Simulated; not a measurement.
TiO:

```
CELL_PARAMETERS angstrom
3.03100 0.00000 0.00000
-1.51550 2.62492 0.00000
0.00000 0.00000 3.23770
ATOMIC_POSITIONS crystal
Ti 0.66667 0.33333 0.00000
O 0.00000 0.00000 0.50000
```

Base run:

```yaml
Program: an electronic-structure code
Functional: PBEsol
Potentials_or_basis: built-in PAW
Cutoff: "420 eV (not typed: the program's choice for these potentials)"
k_mesh: 10 × 10 × 8
Occupations: fermi-dirac, width 0.05 eV
Spin: no spin polarisation
Hubbard_terms: Ti d U = 5 eV
```

Its results: band gap on the k mesh 0.24 eV, indirect (least direct gap 0.47 eV); pressure -34.0 GPa.

Task: After a change of settings the same cell gave: band gap on the k mesh 1.14 eV, indirect (least direct gap 2.60 eV); pressure -11.1 GPa. Which change was it?
A. hubbard terms from Ti d U = 5 eV to none; hubbard projectors from ortho-atomic (the default) to none
B. hubbard terms from Ti d U = 5 eV to Ti d U = 2 eV
C. hubbard terms from Ti d U = 5 eV to Ti d U = 8 eV

Result: C.

Caveats: the PAW data sets come from PBE, with cores solved anew for the run's functional, which leaves a small shift of forces and pressure; the pressure on the cell as given is tens of GPa (some runs).

Timing: 8 timed runs behind this (inputs of 2 atoms) took 2.8 to 9.1 s of wall time each (median 3.9 s), on 2 threads of AMD EPYC 7R43 (Zen 3). Launch command: `dft run input.yaml --threads 2 --pin off --max-ram 5632MiB --backend cpu --events-out ev --progress --plain --runs-dir out`. The hosts were shared, so the times are rough. The program was a development build.
